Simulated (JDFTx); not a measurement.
Crystal: FeO (Wuestite).

```
CELL_PARAMETERS angstrom
1.51882 0.87689 2.51958
-1.51882 0.87689 2.51958
0.00000 -1.75378 2.51958
ATOMIC_POSITIONS crystal
Fe 0.00000 0.00000 0.00000
O 0.50000 0.50000 0.50000
```

```yaml
Program: JDFTx 1.7.0 (patched build)
Task: relaxation of cell and atoms
Functional: PBE
Potentials_or_basis: PseudoDojo-SR-PBE-0.5-standard with smoothed tails
Cutoff: 1225 eV
Density_cutoff: 9796 eV
k_mesh: 6 × 6 × 6
Occupations: fermi-dirac, width 0.05 eV
Spin: no spin polarisation
```

At the start: pressure -26.0 GPa; volume 10.07 Å³/atom.

Q: How do energy, volume and symmetry change on relaxing?

A: Over 14 steps the energy falls by 214.9 meV/atom and the volume is 8.30 Å³/atom (-17.5 %); space group R-3m (No. 166, to 0.05 Å).

Step by step:
```tsv
step	energy change (eV)	largest force (eV/Å)	pressure (GPa)	volume (Å³)
1	0.0000	0.0000	-26.01	20.13
2	-0.1200	0.0000	-21.26	19.32
3	-0.2748	0.0000	6.41	16.68
4	-0.2841	0.0000	-0.40	17.15
5	-0.3675	0.0000	12.70	16.08
6	-0.3675	0.0000	12.70	16.08
7	-0.3757	0.0000	11.04	16.16
8	-0.4092	0.0000	0.25	16.77
9	-0.4164	0.0000	-0.44	16.78
10	-0.4285	0.0000	0.08	16.65
11	-0.4295	0.0000	-0.77	16.64
12	-0.4297	0.0000	0.12	16.59
13	-0.4297	0.0000	0.04	16.60
14	-0.4297	0.0000	-0.01	16.61
```

Final structure:
```
CELL_PARAMETERS angstrom
1.31493 0.75917 2.77234
-1.31493 0.75917 2.77234
0.00000 -1.51835 2.77234
ATOMIC_POSITIONS crystal
Fe 0.00000 0.00000 0.00000
O 0.50000 0.50000 0.50000
```

Caveat: the k mesh is coarse (spacing up to 0.42 Å⁻¹), so the values aren't converged; the volume moved by over 15 % at a fixed basis, so the end points are rough; the plane waves are those of the starting cell, so after so large a change of volume the result is rough; the run has no spin polarisation.

The PBE cell relaxation behind this (2 atoms in its input) took 11 min on one thread of Intel Xeon Platinum 8375C (Ice Lake). Launch command: `jdftx -c 1 -i FeO.in -o FeO.out`. The host was shared with other jobs.
